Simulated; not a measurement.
# TiRh (Pm-3m): a series of runs

One crystal, TiRh, is run at these levels: B3LYP, HSE06; tasks: relaxation of cell and atoms.

Program: an electronic-structure code. These are calculated values, not measurements. Logs are shortened: lines on timing, memory, paths and dates and some standing lists are left out, and cuts for length are marked.

## (1) Starting point

It takes space group Pm-3m (No. 221, cubic). Conventional cell: a = 3.115 Å, b = 3.115 Å, c = 3.115 Å, α = 90.00°, β = 90.00°, γ = 90.00°. Rh (site symmetry m-3m) is surrounded by 8 Ti at 2.70 Å. Around Ti (site symmetry m-3m) lie 8 Rh at 2.70 Å.

The cell comes from a database or a generator and needn't be the stable form of this composition.

## (2) Relaxation of cell and atoms, B3LYP

The input, input:

```
crystal:
  lattice:
    - [3.115202, 0.0, 0.0]
    - [0.0, 3.115202, 0.0]
    - [0.0, 0.0, 3.115202]
  atoms:
    - { symbol: Rh, position: [0.0, 0.0, 0.0] }
    - { symbol: Ti, position: [0.5, 0.5, 0.5] }
hamiltonian:
  xc: b3lyp
  pseudopotentials: { kind: paw }
kpoints:
  mp_grid: { grid: [5, 5, 5] }
scf:
  occupations: { method: fermi_dirac, width: 0.05 }
output:
  forces: true
  stress: true
  eigenvalues: true
relax:
  f_tol: 0.01
  max_steps: 40
  cell: { stress_tol: 0.05 }
```

Potentials or basis: built-in PAW.

What it wrote:

```text
GPUs: using 1 of 1 available (devices: 1).
Engine: dft, x86_64-unknown-linux-gnu
Pseudopotentials: kind: paw
Pseudopotential: Rh, paw, valence charge 17, recommended cutoff 420 eV (normal), Rh.paw
Pseudopotential: Ti, paw, valence charge 12, recommended cutoff 420 eV (normal), Ti.paw
Functional definition: B3LYP
  parameter a0 = 0.2
  parameter ax = 0.72
  parameter ac = 0.81
  exchange = (1 - a0 - ax)*slater_x + ax*b88_x + a0*exact_x
  correlation = (1 - ac)*vwn_rpa_c + ac*lyp_c
device memory: the entry about to start is reckoned to put 0.4 GiB on a device that reports 62.3 GiB free (of which the cap on the GPU budget leaves the run 18.0 GiB)
GPU FFT provider: cuFFT
GPU libraries: cuBLAS 13.8.2, cuFFT 12.4.0, cuSOLVER 12.3.4
Crystal: 2 atoms, lattice volume = 30.231 Å³
Basis set: ecut = 420 eV, 619 PW (Γ), exchange–correlation on 48×48×48 points (8 copies of the dense FFT grid, shifted against one another)
Bands: 19, of which v1, the nominal top of the filled ones, is band 15 counted from 1 (14 counted from 0)
Symmetry: 48 space group operations
Space group: Pm-3m (ITA 221), of the structure as read, at distance tolerance 3.1e-5 Å
k-points: 10 of 125
Non-local potential: Rh, projectors of the file, l = 0: 3, l = 1: 2, l = 2: 2, l = 3: 1
Non-local potential: Ti, projectors of the file, l = 0: 3, l = 1: 2, l = 2: 3, l = 3: 1
PAW form: soft (Blöchl's): semilocal exchange-correlation on the pseudo side does not see the compensation charge
PAW frozen core: Rh, regenerated for the run's functional, and the local potential with it (the file was generated under x = pbe(κ = 0.804, μ = 0.2195149727645171), c = pbe(β = 0.06672455060314922))
PAW frozen core: Ti, regenerated for the run's functional, and the local potential with it (the file was generated under x = pbe(κ = 0.804, μ = 0.2195149727645171), c = pbe(β = 0.06672455060314922))
PAW one-centre angular grid: Rh, 590 points (default); XC on 64 Gauss nodes
PAW one-centre angular grid: Ti, 590 points (default); XC on 64 Gauss nodes
Initial density: superposition of atomic densities (neutral atoms: chi_scale 0, normalization atom), corrected by the library's trained network
Initial wavefunctions: pseudopotential atomic-orbital guess
GPU buffer pool allocated for 13824 grid points (all kernels)
GPU transforms: local potential and band sums: pruned to the plane-wave sphere, on 24×24×24
Functional: x = 0.1 slater + 0.9 b88, c = 0.19 vwn_rpa + 0.81 lyp, warm-up for x = 0.08 slater + 0.72 b88 + 0.2 exact, c = 0.19 vwn_rpa + 0.81 lyp
SCF iter   1: F=—  HF=-8919.317003 eV  |F-HF|=—  |Δ(HF+E_count)|=         —  Δρ=1.57e-2  dr2=8.39e-2  ethr=1.77e-3  ⟨swp⟩=4.4  Hψ=699  notcnv=0
preconditioner: auto → none  [insulator: Δε(μ)=0.218 eV  Ē_g=4.421 eV  σ=0.050 eV  W_gap=0.58  n_scr=6 (ndim 8)  ℏωp=24.4 eV  f_vac=0.000  D(μ)=3.78/eV (n_scr^D=56)]
SCF iter   2: F=—  HF=-8919.299375 eV  |F-HF|=—  |Δ(HF+E_count)|=   1.76e-2  Δρ=6.47e-3  dr2=1.61e-2  ethr=2.89e-4  ⟨swp⟩=3.9  Hψ=484  notcnv=0
iter 3 solved again at ethr=5.51e-6 eV; its pass at ethr=5.54e-5 eV (dr2=1.60e-3 eV) is discarded
SCF iter   3: F=—  HF=-8919.298570 eV  |F-HF|=—  |Δ(HF+E_count)|=   8.05e-4  Δρ=2.04e-3  dr2=1.42e-3  ethr=5.51e-6  ⟨swp⟩=3.2  Hψ=748  notcnv=0
eigensolver tolerance schedule: the retry pair's looser diagonalisation over-reported the residual by 0.12 of it (diagonalisation noise at 0.14 of the residual, at the tolerance the schedule requests for it); recorded, not acted on — ethr = c·dr2/N_el stays at c = 1.0e-1
SCF iter   4: F=—  HF=-8919.298549 eV  |F-HF|=—  |Δ(HF+E_count)|=   2.12e-5  Δρ=2.86e-4  dr2=1.00e-5  ethr=4.91e-6  ⟨swp⟩=3.2  Hψ=402  notcnv=0
SCF iter   5: F=—  HF=-8919.298560 eV  |F-HF|=—  |Δ(HF+E_count)|=   1.14e-5  Δρ=4.37e-5  dr2=6.46e-7  ethr=3.46e-8  ⟨swp⟩=4.4  Hψ=486  notcnv=0
SCF iter   6: F=—  HF=-8919.298560 eV  |F-HF|=—  |Δ(HF+E_count)|=   2.18e-9  Δρ=4.64e-6  dr2=4.43e-9  ethr=2.23e-9  ⟨swp⟩=3.4  Hψ=402  notcnv=0
SCF iter   7: F=—  HF=-8919.298560 eV  |F-HF|=—  |Δ(HF+E_count)|=   2.61e-9  Δρ=8.97e-7  dr2=1.40e-10  ethr=1.53e-11  ⟨swp⟩=4.4  Hψ=527  notcnv=0
SCF iter   8: F=-8919.298560 eV  HF=-8919.298560 eV  |F-HF|=7.28e-12  |Δ(HF+E_count)|=  1.82e-11  Δρ=2.02e-7  dr2=6.70e-12  ethr=1.00e-12  ⟨swp⟩=3.4  Hψ=402  notcnv=0
SCF 1 converged in 8 iterations: F = -8919.298560 eV  dr2 = 6.70e-12
[... 232 lines left out ...]
preconditioner: auto → none  [insulator: Δε(μ)=0.364 eV  Ē_g=7.242 eV  σ=0.050 eV  W_gap=0.68  n_scr=6 (ndim 8)  ℏωp=24.4 eV  f_vac=0.000  D(μ)=1.68/eV (n_scr^D=18)]
SCF iter   2: F=—  HF=-8920.795982 eV  |F-HF|=—  |Δ(HF+E_count)|=   6.00e-9  Δρ=5.27e-6  dr2=4.78e-9  ethr=1.23e-11  ⟨swp⟩=3.1  Hψ=445  notcnv=0
SCF iter   3: F=—  HF=-8920.795982 eV  |F-HF|=—  |Δ(HF+E_count)|=   3.15e-9  Δρ=5.43e-6  dr2=1.30e-8  ethr=1.23e-11  ⟨swp⟩=3.7  Hψ=419  notcnv=0  recentre
iter 4 solved again at ethr=1.00e-12 eV; its pass at ethr=1.23e-11 eV (dr2=3.29e-11 eV) is discarded
SCF iter   4: F=—  HF=-8920.795982 eV  |F-HF|=—  |Δ(HF+E_count)|=   1.40e-9  Δρ=5.77e-7  dr2=6.05e-10  ethr=1.00e-12  ⟨swp⟩=2.2  Hψ=751  notcnv=0
SCF iter   5: F=—  HF=-8920.795982 eV  |F-HF|=—  |Δ(HF+E_count)|=  4.18e-11  Δρ=1.67e-7  dr2=5.68e-10  ethr=1.00e-12  ⟨swp⟩=2.0  Hψ=337  notcnv=0
SCF iter   6: F=—  HF=-8920.795982 eV  |F-HF|=—  |Δ(HF+E_count)|=   1.39e-8  Δρ=1.13e-6  dr2=6.05e-10  ethr=1.07e-12 (applied; sched 1.00e-12)  ⟨swp⟩=6.0  Hψ=574  notcnv=0
SCF iter   7: F=—  HF=-8920.795982 eV  |F-HF|=—  |Δ(HF+E_count)|=  9.09e-11  Δρ=1.99e-7  dr2=2.22e-11  ethr=1.00e-12  ⟨swp⟩=3.5  Hψ=374  notcnv=0
SCF iter   8: F=-8920.795982 eV  HF=-8920.795982 eV  |F-HF|=0.00e0  |Δ(HF+E_count)|=  1.82e-12  Δρ=2.53e-8  dr2=8.85e-12  ethr=1.00e-12  ⟨swp⟩=2.0  Hψ=337  notcnv=0
SCF 14 converged in 8 iterations: F = -8920.795982 eV  dr2 = 8.85e-12
hybrid outer 1: dexx = +2.009e-8 eV, tail = 1.52e-10 eV
GPU FFT provider: cuFFT
GPU libraries: cuBLAS 13.8.2, cuFFT 12.4.0, cuSOLVER 12.3.4
GPU buffer pool allocated for 13824 grid points (all kernels)
GPU transforms: local potential and band sums: pruned to the plane-wave sphere, on 24×24×24
Exchange kernel: α = 0.2000, full range, Wigner–Seitz truncation, v(0) = 8288.3864 eV·Å³, q-mesh 5×5×5, nearest image of the exchange supercell L = 15.55 Å, pair-density grid 15×15×15, without the augmentation charges, whose exchange is taken in its separable form by FFT convolution over the k-point mesh (sized by the pseudopotential files, 24×24×24 at the most), smooth part of the exact exchange by density-matrix convolution in up to 1.50 GiB of GPU memory as planned if the GPU has room (build and FFT work areas not counted)
Frozen-core exchange: fock
SCF iter   1: F=—  HF=-8920.795982 eV  |F-HF|=—  |Δ(HF+E_count)|=         —  Δρ=1.52e-7  dr2=6.95e-12  ethr=2.62e-12  ⟨swp⟩=10.2  Hψ=650  notcnv=0
preconditioner: auto → none  [insulator: Δε(μ)=0.364 eV  Ē_g=5.973 eV  σ=0.050 eV  W_gap=0.68  n_scr=6 (ndim 8)  ℏωp=24.4 eV  f_vac=0.000  D(μ)=1.68/eV (n_scr^D=18)]
SCF iter   2: F=-8920.795982 eV  HF=-8920.795982 eV  |F-HF|=0.00e0  |Δ(HF+E_count)|=    0.00e0  Δρ=5.05e-8  dr2=3.50e-12  ethr=1.00e-12  ⟨swp⟩=2.0  Hψ=337  notcnv=0
SCF 15 converged in 2 iterations: F = -8920.795982 eV  dr2 = 3.50e-12
  Residual-converged pass: ⟨swp⟩=4.0  Hψ=530  notcnv=0  max |occ|·‖R‖ = 9.1e-9 eV (tolerance 1.0e-8 eV)  dr2=3.43e-12  dr2_onsite=7.68e-14  max |Δocc| = 5.3e-15
hybrid outer 2: dexx = +4.661e-12 eV, tail = 7.61e-12 eV, Δε = 2.67e-6 eV (about 7.67e-7 eV left of the loop's levels)
relax step   4: F+E_penalty+E_count = -8920.79598157 eV  Δ(F+E_penalty+E_count) = +6.452e-5 eV  max|allowed force component| = 5.385e-26 eV/Å  Δτ_max = 0.0000 Å  P = -0.007 GPa  Ω = 30.087 Å³  stress off target by 7.32e-3 GPa  SCF on the basis re-selected at this cell (its energy is not comparable with the rows above)  (10 SCF iters)
basis re-selected at this cell: Δ(F+E_penalty+E_count) = +6.452e-5 eV, ΔP = +0.000 GPa vs the last step (what re-selecting the basis moved, of the pressure what is left beyond the Pulay correction that the steps carried, after the strain that the cell walked since its last selection, with what the two solves' SCF thresholds leave and, on support functions, any second-order correction that the steps lacked; it is no measure of the basis error at this ecutwfc). This SCF's stress stands 7.32e-3 GPa from its target on what of the cell is left free (relax.cell.stress_tol is 5.00e-2 GPa) and its largest allowed force component is 5.39e-26 eV/Å (relax.f_tol is 1.00e-2 eV/Å): within both
hybrid SCF converged: 2 outer / 10 inner (+0 warm-up), last move |dexx| = 4.66e-12 eV, tail = 7.61e-12 eV
Stability not checked: this state was not tested for a lower state beside it, because the functional holds exact exchange (a hybrid, or Hartree-Fock), whose exchange loop this test does not read (fock_operator; see scf.lower_state_search)
Free energy (F): -8920.795982 eV
Frozen-core exchange: fock
Harris-Foulkes:  -8920.795982 eV  (|F-HF|=0.00e0)
Internal energy: -8920.783453 eV  (E = F + TS)
E sigma→0 (E₀):  -8920.789717 eV
Entropy (-TS):   -0.012528 eV (-6.264 meV/atom)
Fermi energy:    18.943082 eV
--- Per-component energies (eV) ---
  E_band       = -318.369431
  E_kinetic    = 848.375082
  E_local      = -2487.206537  (includes V_loc(G=0)·N_el)
  E_nonlocal   = 360.718869
  E_hartree    = 930.496497
  E_xc         = -260.912928
  E_vxc        = -325.565884  (∫ρ·V_xc dr)
  E_exx        = -90.857207  (= α·E_x^exact, valence–valence)
  E_paw        = -4619.654396  (= ΣΔE_a)
  E_vpaw       = -393.970457  (= ΣTr[D̂ρ^β])
  E_aug_tail   = 0.000909  (compensation charges beyond the density's cutoff)
  E_ewald      = -3601.348753
  E_core_change = -0.394990  (= ΣΔE_core)
  E_smearing   = -0.012528  (= −TS)
  E_closure    = -0.000000  (closes the sum)
  Σ components = -8920.795982   (vs F -8920.795982, Δ=1.82e-12)
--- Forces (eV/Å), atoms counted from 1 ---
  atom   1  Rh     0.00000000    -0.00000000     0.00000000
  atom   2  Ti     0.00000000    -0.00000000     0.00000000
  max |Σ_I F_I| component: 1.34e-25 eV/Å
--- Stress (GPa, compression-positive) ---
       -0.007318      -0.000000      -0.000000
       -0.000000      -0.007318      -0.000000
       -0.000000      -0.000000      -0.007318
  P = ⅓ Tr σ = -0.0073 GPa (-0.073 kbar)
--- Band table (eV; the first three rows and the last of 10) ---
  k-point 0: bands = ["-64.1444", "-43.1859", "-30.9051", "-30.9051", "-30.9051", "-18.0887", "-18.0887", "-18.0887", "10.0994", "12.4923", "12.4923", "15.4345", "15.4345", "15.4345", "20.2146", "20.2146", "21.8776", "21.8776", "21.8776"]
  k-point 1: bands = ["-64.1422", "-43.1802", "-30.9372", "-30.9017", "-30.9017", "-18.1690", "-18.0883", "-18.0883", "10.9282", "12.8625", "13.0331", "15.3134", "15.3134", "15.6554", "19.4793", "20.3874", "20.8500", "20.8500", "21.5361"]
  k-point 2: bands = ["-64.1385", "-43.1710", "-30.9883", "-30.8962", "-30.8962", "-18.2971", "-18.0874", "-18.0874", "12.6633", "13.6814", "14.2073", "15.1329", "15.1329", "16.0751", "17.6648", "19.6612", "19.6612", "20.0325", "20.9292"]
  k-point 9: bands = ["-64.1271", "-43.1335", "-30.9835", "-30.9821", "-30.9821", "-18.2525", "-18.2525", "-18.2475", "13.3752", "13.6805", "13.6805", "15.7426", "15.7426", "15.9990", "18.1471", "18.1471", "21.6376", "21.6376", "25.4846"]
--- Relaxed structure (3 steps of the walk, 3 accepted, 1 SCFs on fresh bases) ---
  F+E_penalty+E_count = -8920.79598157 eV   max|allowed force component| = 5.385e-26 eV/Å   (the final SCF, on the basis selected at the relaxed cell)
  cell:  # Å, volume = 30.0871 Å³
    - [3.110237503663456, -5.617295671129437e-35, -9.62964972193618e-35]
    - [8.024708101613481e-36, 3.110237503663456, -1.6049416203226965e-35]
    - [-3.209883240645393e-35, -1.6049416203226965e-35, 3.110237503663456]
  atoms:
    - { symbol: Rh, position: [1.6099895169096334e-36, -3.2199790341068508e-37, 8.049947585274448e-38] }
    - { symbol: Ti, position: [0.5, 0.5, 0.5] }
```

Run time: 33 s. Hardware: 1 × NVIDIA H100 80GB HBM3 with 2 threads of AMD EPYC 7R13 (Zen 3), shared host; peak memory 1.6 GiB.

What came out:

```yaml
Free_energy: -8920.7960 eV
Relaxed_volume: 15.04 Å³/atom
Relaxed_cell: a = 3.110 Å, b = 3.110 Å, c = 3.110 Å, α = 90.00°, β = 90.00°, γ = 90.00°
Space_group_after_relaxing_to_0.05_Å: Pm-3m (No. 221)
Energy_gained_by_relaxing: 0.2 meV/atom
Ionic_steps: 4
Pressure_after_relaxing: 0.0 GPa
Band_gap_on_the_k_mesh: none (metal or under the smearing width)
```

Step by step:
```tsv
step	energy change (eV)	largest force (eV/Å)	volume (Å³)
1	0.0000	0.0000	30.23
2	-0.0002	0.0000	29.95
3	-0.0005	0.0000	30.09
4	-0.0004	0.0000	30.09
```

Final structure:
```xyz
2
Lattice="3.1102 0.0000 0.0000 0.0000 3.1102 0.0000 0.0000 0.0000 3.1102" Properties=species:S:1:pos:R:3 pbc="T T T"
Rh    0.0000    0.0000    0.0000
Ti    1.5551    1.5551    1.5551
```

Levels at points of the mesh, in eV from the Fermi level:
```csv
k point,band 11,band 12,band 13,band 14,band 15,band 16,band 17,band 18
"(0.00, 0.00, 0.00)",-6.45,-3.51,-3.51,-3.51,1.27,1.27,2.93,2.93
```

Caveat: the k mesh is coarse (spacing up to 0.40 Å⁻¹), so the values aren't converged, least of all with exact exchange; the plane-wave basis is chosen anew once the cell has moved, so the energies of steps on either side of that aren't comparable; the PAW data sets come from PBE, with cores solved anew for the run's functional, which leaves a small shift of forces and pressure.

## (3) Relaxation of cell and atoms, HSE06

input: that of step 2 with these lines changed.

```diff
@@ -9,3 +9,3 @@
 hamiltonian:
-  xc: b3lyp
+  xc: hse06
   pseudopotentials: { kind: paw }
@@ -19,2 +19,6 @@
   eigenvalues: true
+  write_density: true
+  write_potential: true
+  elf: true
+  volumetric_format: npy
 relax:
```

Potentials or basis: built-in PAW.

Wall time 44 s (1 × NVIDIA H100 80GB HBM3 with 2 threads of AMD EPYC 7R13 (Zen 3), shared host); peak memory 1.9 GiB.

It converged, with:

```yaml
Free_energy: -8905.3515 eV
Relaxed_volume: 14.54 Å³/atom
Relaxed_cell: a = 3.075 Å, b = 3.075 Å, c = 3.075 Å, α = 90.00°, β = 90.00°, γ = 90.00°
Space_group_after_relaxing_to_0.05_Å: Pm-3m (No. 221)
Energy_gained_by_relaxing: 13.9 meV/atom
Ionic_steps: 4
Pressure_after_relaxing: 0.0 GPa
Band_gap_on_the_k_mesh: none (metal or under the smearing width)
```

The path:
```csv
step,energy change (eV),largest force (eV/Å),volume (Å³)
1,0.0000,0.0000,30.23
2,-0.0283,0.0000,29.16
3,-0.0284,0.0000,29.08
4,-0.0278,0.0000,29.08
```

Final structure:
```
Rh Ti
1.0
     3.07531    0.00000    0.00000
     0.00000    3.07531    0.00000
     0.00000    0.00000    3.07531
Rh Ti
1 1
Cartesian
  0.0000 0.0000 0.0000
  1.5377 1.5377 1.5377
```

Levels at points of the mesh, in eV from the Fermi level:
```
           k point  band 11  band 12  band 13  band 14  band 15  band 16  band 17  band 18
(0.00, 0.00, 0.00)    -6.74    -3.54    -3.54    -3.54     1.00     1.00     2.87     2.87
```

Caveat: the k mesh is coarse (spacing up to 0.40 Å⁻¹), so the values aren't converged, least of all with exact exchange; the plane-wave basis is chosen anew once the cell has moved, so the energies of steps on either side of that aren't comparable; the PAW data sets come from PBE, with cores solved anew for the run's functional, which leaves a small shift of forces and pressure.
